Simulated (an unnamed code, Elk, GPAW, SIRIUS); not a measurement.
AlAu: programs and potentials compared

```xyz
2
Lattice="3.2239 0.0000 0.0000 0.0000 3.2239 0.0000 0.0000 0.0000 3.2239" Properties=species:S:1:pos:R:3 pbc="T T T"
Au    1.6120    1.6120    1.6120
Al    0.0000    0.0000    0.0000
```

The cell comes from a database or a generator and needn't be the stable form of this composition.

Alike in all runs: task equation of state; functional PBEsol; k mesh 8 × 8 × 8; occupations fermi-dirac, width 0.05 eV; no spin polarisation; no spin-orbit coupling.

| program and potentials | plane-wave cutoff (eV) | notes | equilibrium volume (Å³/atom) | bulk modulus (GPa) |
| --- | --- | --- | --- | --- |
| Elk, all-electron APW+lo, large basis | - | - | 16.03 | 129.4 |
| GPAW, PAW data sets generated for this functional | 600 | this data set often lies off other programs | 16.11 | 129.2 |
| unnamed code, all-electron LAPW, scalar-relativistic | - | - | ? | ? |
| SIRIUS, PseudoDojo 0.4.1 PBEsol standard (scalar relativistic) | 1054 | - | 15.99 | 132.7 |

Q: Estimate from the other rows what the run with the unnamed code, all-electron LAPW, scalar-relativistic gave.

A: Equilibrium volume 16.02 Å³/atom; bulk modulus 131.3 GPa. The other rows, which needn't bracket it: equilibrium volume 15.99 to 16.11; bulk modulus 129.2 to 132.7.

Wall times with 2 atoms in the input: PBEsol equation of state in the unnamed code, 80 s on one thread, on Arm Neoverse V1 or Arm Neoverse V2. The hosts were shared, and the unnamed code was a development build.
